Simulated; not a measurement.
Predict the output of the script below (the Python package of the program (0.2.0)).

Script `namgf3_reaction.py`:
```python
"""Reaction energy of NaMgF3 from NaF and MgF2, at the given cells."""

from collections import Counter
import warnings

import dft as az
import numpy as np
from pymatgen.analysis.reaction_calculator import ComputedReaction
from pymatgen.entries.computed_entries import ComputedEntry

config = {
    "max_iterations": 70,
    "k_spacing": 0.3,
    "filling": "fermi_dirac",
    "smearing_width": 0.01,
}

PHASES = {
    "NaMgF3 Pm-3m": (
        [[3.876, 0.0, 0.0], [0.0, 3.876, 0.0], [0.0, 0.0, 3.876]],
        [
            ("Na", [0.0, 0.0, 0.0]),
            ("Mg", [0.5, 0.5, 0.5]),
            ("F", [0.5, 0.5, 0.0]),
            ("F", [0.0, 0.5, 0.5]),
            ("F", [0.5, 0.0, 0.5]),
        ],
    ),
    "NaF Fm-3m": (
        [[0.0, 2.32, 2.32], [2.32, 0.0, 2.32], [2.32, 2.32, 0.0]],
        [
            ("Na", [0.0, 0.0, 0.0]),
            ("F", [0.5, 0.5, 0.5]),
        ],
    ),
    "MgF2 P4_2/mnm": (
        [[4.625, 0.0, 0.0], [0.0, 4.625, 0.0], [0.0, 0.0, 3.052]],
        [
            ("Mg", [0.0, 0.0, 0.0]),
            ("Mg", [0.5, 0.5, 0.5]),
            ("F", [0.303, 0.303, 0.0]),
            ("F", [0.197, 0.803, 0.5]),
            ("F", [0.697, 0.697, 0.0]),
            ("F", [0.803, 0.197, 0.5]),
        ],
    ),
}


def build(vectors, sites):
    crystal = az.Crystal(lattice=az.Lattice.of(vectors))
    for symbol, position in sites:
        crystal = crystal.atom(symbol, position)
    return crystal


def solve(name, crystal):
    calc = (
        crystal.calculation()
        .functional(az.Functional.LDA)
        .basis(34 * az.Ry)
        .scf(max_iterations=config["max_iterations"])
        .kpoints(spacing=config["k_spacing"])
        .occupations(config["filling"], width=config["smearing_width"])
        .stress()
    )
    return calc.run()


def counts(outcome):
    return Counter(site.symbol for site in outcome.lattice.sites)


def volume_per_atom(outcome):
    return abs(np.linalg.det(outcome.lattice.cell_ang)) / len(outcome.lattice.sites)


def main() -> None:
    warnings.simplefilter("ignore", az.DeckWarning)

    phases = {name: build(*cell) for name, cell in PHASES.items()}

    done = {name: solve(name, crystal) for name, crystal in phases.items()}

    entry = {name: ComputedEntry(dict(counts(o)), o.report["energy_sigma0_ev"]) for name, o in done.items()}
    reaction = ComputedReaction([entry["NaF Fm-3m"], entry["MgF2 P4_2/mnm"]], [entry["NaMgF3 Pm-3m"]])
    reaction.normalize_to(entry["NaMgF3 Pm-3m"].composition.reduced_composition)
    print(reaction)
    print("energy per formula unit of the product:", round(reaction.calculated_reaction_energy, 4), "eV")
    for name, o in done.items():
        print(f"  {name:18s} {volume_per_atom(o):7.3f} A^3/atom")


if __name__ == "__main__":
    main()
```

`python namgf3_reaction.py` gives:
```text
NaF + MgF2 -> NaMgF3
energy per formula unit of the product: 0.1018 eV
  NaMgF3 Pm-3m        11.646 A^3/atom
  NaF Fm-3m           12.487 A^3/atom
  MgF2 P4_2/mnm       10.881 A^3/atom
```

Caveats:
- Of the deposited cell: it was measured well above room temperature.
- The reactants and the product are the structures named, not necessarily the lowest of each compound, so sign and change of volume hang on that choice. A semilocal functional's error on such energies is often 0.05 to 0.1 eV an atom, and 0.1 to 0.3 eV against gases such as O2 or F2.
- It ran for 5.7 s on 1 thread of Arm Neoverse V2 (shared host), peak memory 0.51 GiB.
